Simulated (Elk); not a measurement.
## BeCo (Pm-3m): Fourier components of the computed spin density

```xyz
2
Lattice="2.6060 0.0000 0.0000 0.0000 2.6060 0.0000 0.0000 0.0000 2.6060" Properties=species:S:1:pos:R:3 pbc="T T T"
Be    0.0000    0.0000    0.0000
Co    1.3030    1.3030    1.3030
```

Geometry: a structure as deposited in COD; nothing is relaxed.

Functional, mesh and filling: LDA, 11×11×11 k mesh, Fermi–Dirac smearing of 0.05 eV. Elk is version 11.2.3 with local patches, all-electron APW+lo. Site moments are integrated in spheres about the atoms. Seed fields start moments on Co2↑.

Site moments (μB): Be1 -0.01, Co2 0.42. Cell moment 0.40 μB.

F_M is the Fourier component of the spin density over the cell (no orbital part, no thermal factor), F_c that of the electron density; indices refer to the reciprocal vectors of the cell shown.

```json
{"h k l": "0 0 0", "equivalent reflections": "1", "sin θ/λ (1/Å)": "0.000", "size of F_M (μB/cell)": "0.397", "size of F_c (e/cell)": "31.00"}
{"h k l": "0 0 -1", "equivalent reflections": "6", "sin θ/λ (1/Å)": "0.192", "size of F_M (μB/cell)": "?", "size of F_c (e/cell)": "19.19"}
{"h k l": "0 1 1", "equivalent reflections": "12", "sin θ/λ (1/Å)": "0.271", "size of F_M (μB/cell)": "0.248", "size of F_c (e/cell)": "20.26"}
{"h k l": "-1 1 1", "equivalent reflections": "8", "sin θ/λ (1/Å)": "0.332", "size of F_M (μB/cell)": "0.194", "size of F_c (e/cell)": "14.96"}
{"h k l": "-2 0 0", "equivalent reflections": "6", "sin θ/λ (1/Å)": "0.384", "size of F_M (μB/cell)": "0.143", "size of F_c (e/cell)": "16.58"}
{"h k l": "2 0 -1", "equivalent reflections": "24", "sin θ/λ (1/Å)": "0.429", "size of F_M (μB/cell)": "0.118", "size of F_c (e/cell)": "12.41"}
{"h k l": "2 1 -1", "equivalent reflections": "24", "sin θ/λ (1/Å)": "0.470", "size of F_M (μB/cell)": "0.100", "size of F_c (e/cell)": "14.27"}
{"h k l": "2 -2 0", "equivalent reflections": "12", "sin θ/λ (1/Å)": "0.543", "size of F_M (μB/cell)": "0.068", "size of F_c (e/cell)": "12.61"}
{"h k l": "2 2 -1", "equivalent reflections": "24", "sin θ/λ (1/Å)": "0.576", "size of F_M (μB/cell)": "0.059", "size of F_c (e/cell)": "9.56"}
{"h k l": "0 0 -3", "equivalent reflections": "6", "sin θ/λ (1/Å)": "0.576", "size of F_M (μB/cell)": "?", "size of F_c (e/cell)": "9.47"}
{"h k l": "-3 -1 0", "equivalent reflections": "24", "sin θ/λ (1/Å)": "0.607", "size of F_M (μB/cell)": "0.037", "size of F_c (e/cell)": "11.34"}
{"h k l": "1 -3 -1", "equivalent reflections": "24", "sin θ/λ (1/Å)": "0.636", "size of F_M (μB/cell)": "0.033", "size of F_c (e/cell)": "8.66"}
{"h k l": "-2 -2 -2", "equivalent reflections": "8", "sin θ/λ (1/Å)": "0.665", "size of F_M (μB/cell)": "0.038", "size of F_c (e/cell)": "?"}
{"h k l": "-2 0 3", "equivalent reflections": "24", "sin θ/λ (1/Å)": "0.692", "size of F_M (μB/cell)": "0.025", "size of F_c (e/cell)": "8.05"}
{"h k l": "1 -3 -2", "equivalent reflections": "48", "sin θ/λ (1/Å)": "0.718", "size of F_M (μB/cell)": "0.023", "size of F_c (e/cell)": "9.74"}
```

**Question.** Fill in "size of F_M (μB/cell)" for the row "0 0 -3".

**Answer.** 0.041.

**Question.** Fill in "size of F_M (μB/cell)" for the row "0 0 -1".

**Answer.** 0.334.

**Question.** What belongs in the row "-2 -2 -2", column "size of F_c (e/cell)"?

**Answer.** 10.49.

**Question.** One atom carries nearly all of the moment. What form factor |F_M|/|F_M(000)| does (0 0 -1) give?

**Answer.** 0.84 at sin θ/λ = 0.192 1/Å.

Elk makes no search for lower states. None of this fixes the real material's magnetic order: only patterns that fit the cell were computed, at zero temperature, with a functional that can overstate moments.

The Elk run behind this (2 atoms in its input) needed 42 s on 2 threads of Arm Neoverse N1. Command: `OMP_NUM_THREADS=2 elk`. The host was shared with other jobs.
